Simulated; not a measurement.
# LiPd from LDA upwards

The starting cell is an entry of the Crystallography Open Database (1976):

```yaml
crystal:
  lattice:
    - [2.76730, 0.00000, 0.00000]
    - [-1.38365, 2.39655, 0.00000]
    - [0.00000, 0.00000, 4.13060]
  atoms:
    - { symbol: Li, position: [0.00000, 0.00000, 0.00000] }
    - { symbol: Pd, position: [0.33333, 0.66667, 0.50000] }
```

Atoms and cell were relaxed at zero pressure with plane-wave PAW DFT (one set of PAW datasets, made under PBE, for all functionals; 420 eV; 13×13×8 Γ-centred mesh, fermi-dirac occupations of width 0.100 eV; no spin polarisation, no spin-orbit coupling, no dispersion correction), keeping the symmetry (P-6m2, No. 187).

**Question.** How do the functionals compare with each other and with the entry?

**Answer.** The relaxed conventional cells:

```tsv
functional	a (Å)	c (Å)	volume (Å³/atom)	formation energy (eV/atom)
LDA	2.711	4.071	12.96	-0.434
PBEsol	2.743	4.145	13.50	-0.395
PBE	2.798	4.164	14.12	-0.435
the entry	2.767	4.131	13.70	–
```

LDA gives the smallest volume and PBE the largest, 9.0 % more, the usual order, since LDA overbinds and PBE's gradient terms loosen the lattice. Against the entry's volume: LDA -5.4 %, PBEsol -1.4 %, PBE +3.1 %; PBEsol comes nearest. The formation energies span 0.04 eV an atom.

Caveats: each relaxation keeps the start's symmetry, so a distorted cell may lie lower; computed cells are at 0 K with fixed nuclei, while the entry holds thermal expansion, often some tenths of a per cent in volume and more in soft crystals; formation energies are at zero smearing against the elements' usual phases under the same functional, gases as free molecules, uncorrected.

Cost: 4 timed runs behind this (inputs of 2 atoms) took 7.6 to 12 s of wall time each, on 2 threads of Arm Neoverse V2. Launch command: `dft run input.yaml --threads 2 --pin off --max-ram 5632MiB --backend cpu --events-out ev --progress --plain --runs-dir out`. The hosts were shared, and the program was a development build.
